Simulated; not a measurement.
**BaAs2Rh2: the effect of functional**

BaAs2Rh2:

```
Ba Rh As
1.0
    -2.03061    2.03061    6.53015
     2.03061   -2.03061    6.53015
     2.03061    2.03061   -6.53015
Ba Rh As
1 2 2
Direct
  0.00000 0.00000 0.00000
  0.25000 0.75000 0.50000
  0.75000 0.25000 0.50000
  0.64524 0.64524 0.00000
  0.35476 0.35476 0.00000
```

The cell is a database's computed one.

Alike in all runs:

* Program: an electronic-structure code
* Task: band structure
* Potentials or basis: built-in PAW
* k mesh: 9 × 9 × 9
* Occupations: fermi-dirac, width 0.05 eV
* Spin: no spin polarisation

Question: One run gave: pressure -0.6 GPa; largest force 0.01 eV/Å. Which functional did it use?
A. PBEsol
B. r2SCAN
C. LDA

Answer: B.

| functional | cutoff | pressure (GPa) | largest force (eV/Å) |
| --- | --- | --- | --- |
| LDA | 420 eV (not typed: the program's choice for these potentials) | -5.8 | 0.20 |
| PBEsol | 420 eV (not typed: the program's choice for these potentials) | -3.2 | 0.03 |
| r2SCAN | 500 eV (not typed: the program's choice for these potentials) | -0.6 | 0.01 |

Caveats: the PAW data sets come from PBE, with cores solved anew for the run's functional, which leaves a small shift of forces and pressure.

Wall time of the runs with 5 atoms in the input: PBEsol band structure, 25 s; LDA band structure, 29 s; r2SCAN band structure, 45 s. They ran on 2 threads of Arm Neoverse V2. The times give a sense of scale, and aren't a controlled comparison. The hosts were shared with other jobs. The program was a development build.
